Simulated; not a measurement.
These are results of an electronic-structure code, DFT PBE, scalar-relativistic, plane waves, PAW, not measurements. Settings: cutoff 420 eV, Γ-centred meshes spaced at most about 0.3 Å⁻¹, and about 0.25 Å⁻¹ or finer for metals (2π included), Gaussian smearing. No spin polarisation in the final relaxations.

Temperature and zero-point effects are left out.

Compare these two cells of Hf2S, each relaxed at this level.

A.

```xyz
3
Lattice="1.7004 -6.2608 0.0000 1.7004 6.2608 0.0000 0.0000 0.0000 3.1184" Properties=species:S:1:pos:R:3 pbc="T T T"
Hf    1.7004   -1.8070    1.5592
Hf    1.7004    1.8070    1.5592
S     0.0000    0.0000    1.5592
```

B.

```xyz
3
Lattice="3.0674 -3.8429 0.0000 3.0674 3.8429 0.0000 0.0000 0.0000 3.1459" Properties=species:S:1:pos:R:3 pbc="T T T"
Hf    1.5337    1.9214    0.0000
Hf    1.5337   -1.9214    0.0000
S     3.0674    0.0000    0.0000
```

**Question.** Which form is favoured at zero pressure, and by what margin per atom?

**Answer.** A is lower, by 271 meV/atom. A has space group Cmmm (No. 65), 22.1 Å³/atom and no gap on its mesh; B has space group Cmmm (No. 65), 24.7 Å³/atom and no gap. The denser one is the lower, and pressure would at first widen the difference. In A, Hf is surrounded by 2 S at 2.48 Å, 4 Hf at 3.12–3.15 Å, 2 Hf at 3.40 Å and 1 Hf at 3.61 Å; S is surrounded by 4 Hf at 2.48 Å. In B, Hf is surrounded by 2 S at 2.46 Å, 4 Hf at 3.07–3.15 Å and 2 Hf at 3.84 Å; S is surrounded by 4 Hf at 2.46 Å. Both come from invented guesses. A third cell relaxed alike, in P6_3/mmc (a Materials Project cell), lies 0.77 eV/atom below the lower of the two.

These runs have no spin–orbit coupling, which can matter for Hf. Cells relaxed within their symmetry can be saddle points.

Timing: 3 of the runs behind this (PBE cell relaxation; inputs of 3 to 6 atoms) needed 3.2 to 7.1 min of wall time each, on one thread of Intel Xeon Platinum 8259CL (Skylake/Cascade Lake). Launch command: `dft run input.yaml --threads 1 --pin off --max-ram 2560MiB --backend cpu --events-out ev --progress --plain --runs-dir out`. The hosts were shared with other jobs. The program was a development build.
